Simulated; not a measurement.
Crystal: In2Au.

```
Au In
1.0
     0.00000    3.25100    3.25100
     3.25100    0.00000    3.25100
     3.25100    3.25100    0.00000
Au In
1 2
Direct
  0.00000 0.00000 0.00000
  0.75000 0.75000 0.75000
  0.25000 0.25000 0.25000
```

* Program: an electronic-structure code
* Task: relaxation of cell and atoms
* Functional: RPBE
* Dispersion: D4
* Potentials or basis: built-in PAW
* Cutoff: 420 eV (not typed: the program's choice for these potentials)
* k mesh: 7 × 7 × 7
* Occupations: fermi-dirac, width 0.05 eV
* Spin: no spin polarisation

At the start: volume 22.91 Å³/atom.

Question: Where does the relaxation end?

Answer: It ends after 5 steps and the volume is 24.02 Å³/atom (+4.9 %); space group Fm-3m (No. 225, to 0.05 Å).

The path:
```csv
step,energy change (eV),largest force (eV/Å),volume (Å³)
1,0.0000,0.0000,68.72
2,-0.0210,0.0000,73.66
3,-0.0274,0.0000,72.17
4,-0.0275,0.0000,72.07
5,-0.0288,0.0000,72.07
```

Final structure:
```
Au In
1.0
     0.00000    3.30307    3.30307
     3.30307    0.00000    3.30307
     3.30307    3.30307    0.00000
Au In
1 2
Direct
  0.00000 0.00000 0.00000
  0.75000 0.75000 0.75000
  0.25000 0.25000 0.25000
```

Caveat: the plane-wave basis is chosen anew once the cell has moved, so the energies of steps on either side of that aren't comparable; pairwise dispersion overbinds metals, which lowers pressure and volume; the PAW data sets come from PBE, with cores solved anew for the run's functional, which leaves a small shift of forces and pressure.

The RPBE+D4 cell relaxation behind this (3 atoms in its input) took 15 s of wall time on 2 threads of Intel Xeon Platinum 8259CL (Skylake/Cascade Lake), with a peak memory of 0.44 GiB. The command was `dft run input.yaml --threads 2 --pin off --max-ram 5632MiB --backend cpu --events-out ev --progress --plain --runs-dir out`. The host was shared, so the time is rough. The program was a development build.
